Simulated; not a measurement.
Crystal: TaC.

```
Ta C
1.0
     0.00000    2.22300    2.22300
     2.22300    0.00000    2.22300
     2.22300    2.22300    0.00000
Ta C
1 1
Direct
  0.00000 0.00000 0.00000
  0.50000 0.50000 0.50000
```

Base run:

* Program: an electronic-structure code
* Functional: RPBE
* Potentials or basis: all-electron LAPW, scalar-relativistic
* Cutoff: 330 eV (chosen from the basis error)
* Basis error allowed: 0.001 eV/atom
* k mesh: 10 × 10 × 10
* Occupations: fermi-dirac, width 0.05 eV
* Spin: no spin polarisation

Its results: pressure 10.9 GPa.

Question: The run is repeated on the same cell with these changes: functional from RPBE to LDA. What comes out?

Answer: Pressure -7.8 GPa.

LDA binds more tightly than RPBE, so the same cell stands under less pressure.

Time and hardware: of two timed runs behind this, the shorter took 13 s of wall time and the longer 23 s, on one thread of Arm Neoverse N1 or Arm Neoverse V2. Shared hosts; development build.
